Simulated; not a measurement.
# Which way does KBr + TlCl ⇌ KCl + TlBr run?

Plane-wave DFT with scalar-relativistic PAW potentials, cutoff 420 eV, Γ-centred meshes chosen by cell and gap, Gaussian smearing with energies taken to zero width. Every cell was relaxed (cell and atoms) in a run of its own, within the symmetry of its start. Functional: PBE+D3(BJ).

Total energies hold large constants for each element; a whole number of eV per atom of each element is taken off below, which cancels in a balanced reaction.

```csv
compound,lowest structure computed,structures tried,V (Å³/atom),gap on mesh (eV),"E (eV per formula unit, common shift removed)"
KBr,Fm-3m,1,35.38,4.48,-3.9110
TlCl,Fm-3m,3,33.76,2.46,-3.1743
KCl,Fm-3m,1,30.73,5.24,-4.6088
TlBr,Fm-3m,3,38.92,2.31,-2.5802
```

**Question.** Work out the reaction energy at 0 K.

**Answer.** ΔE = E(KCl) + E(TlBr) − E(KBr) − E(TlCl) = -0.104 eV, or -10 kJ per mole of reaction (-26 meV/atom). The right side is lower: K takes Cl and Tl takes Br. Pauling's electronegativities (K 0.82, Tl 1.62; Br 2.96, Cl 3.16) would pair K with Cl, the most ionic bond; the result follows that. All four are computed as solids; where they are solids at ordinary conditions entropy changes little. A lower structure that wasn't tried would shift the value, and mixed crystals may lie lower than either side. This functional puts TlCl lowest in Fm-3m, which isn't its usual phase at room temperature. This functional puts TlBr lowest in Fm-3m, which isn't its usual phase at room temperature.

Spin-orbit coupling is left out, which matters for the bands of heavy elements. An atom lies near a switch of its D3 coefficient C6 between reference coordination numbers, so the dispersion energy changes steeply there and can make or shift the minimum. For Tl, Pb and Bi spin-orbit coupling shifts energies too.

Cost: 4 timed runs behind this (PBE+D3(BJ) cell relaxation; inputs of 2 atoms) needed 5 to 28 s of wall time each, on one thread of Arm Neoverse V1 or Intel Xeon Platinum 8488C (Sapphire Rapids). Launch command: `dft run input.yaml --threads 1 --pin off --max-ram 2560MiB --backend cpu --events-out ev --progress --plain --runs-dir out`. The hosts were shared, and the program was a development build.
